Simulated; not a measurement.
Input of a run:

Contents of input.yaml:

```yaml
crystal:
  lattice:
    - [2.6754450381, 1.5446689129, 4.7414820938]
    - [-2.6754450381, 1.5446689129, 4.7414820938]
    - [0.0, -3.0893378259, 4.7414820938]
  atoms:
    - { symbol: Sn, position: [0.501844, 0.501844, 0.501844] }
    - { symbol: Sn, position: [0.001844, 0.001844, 0.001844] }
    - { symbol: Zn, position: [0.784072, 0.784072, 0.784072] }
    - { symbol: Zn, position: [0.284072, 0.284072, 0.284072] }
    - { symbol: O, position: [0.392769, 0.107106, 0.712808] }
    - { symbol: O, position: [0.712808, 0.392769, 0.107106] }
    - { symbol: O, position: [0.107106, 0.712808, 0.392769] }
    - { symbol: O, position: [0.212808, 0.607106, 0.892769] }
    - { symbol: O, position: [0.607106, 0.892769, 0.212808] }
    - { symbol: O, position: [0.892769, 0.212808, 0.607106] }
kpoints:
  mp_grid: { grid: [6, 6, 6] }
  band_path:
    path:
      - [0.0, 0.0, 0.0]
      - [0.5, 0.0, 0.0]
      - [0.5, 0.2374207199, -0.2374207199]
    npoints: 6
scf:
  occupations: { method: fermi_dirac, width: 0.05 }
hamiltonian:
  xc: pbe
  pseudopotentials: { kind: all_electron, lapw: { basis_error: 0.002 } }
output:
  forces: true
  stress: true
  eigenvalues: true
```

Potentials or basis: all-electron LAPW, scalar-relativistic.

Launch:

```sh
$ dft run input.yaml --threads 8 --pin off --max-ram 24576MiB --backend cpu --events-out ev --progress --plain --runs-dir out
```

(1) Estimate the band gap on the k mesh.

(2) Predict the band gap along the path.

## Answers

(1) 1.08 eV, direct.

(2) 1.08 eV, direct.

Caveat: spin-orbit coupling is left out, which moves the levels of the heavy elements.

Timing: the PBE band structure behind this (10 atoms in its input) took 36 s on 8 threads of Intel Xeon Platinum 8488C (Sapphire Rapids), with a peak memory of 1.8 GiB. The host was shared with other jobs. The program was a development build.
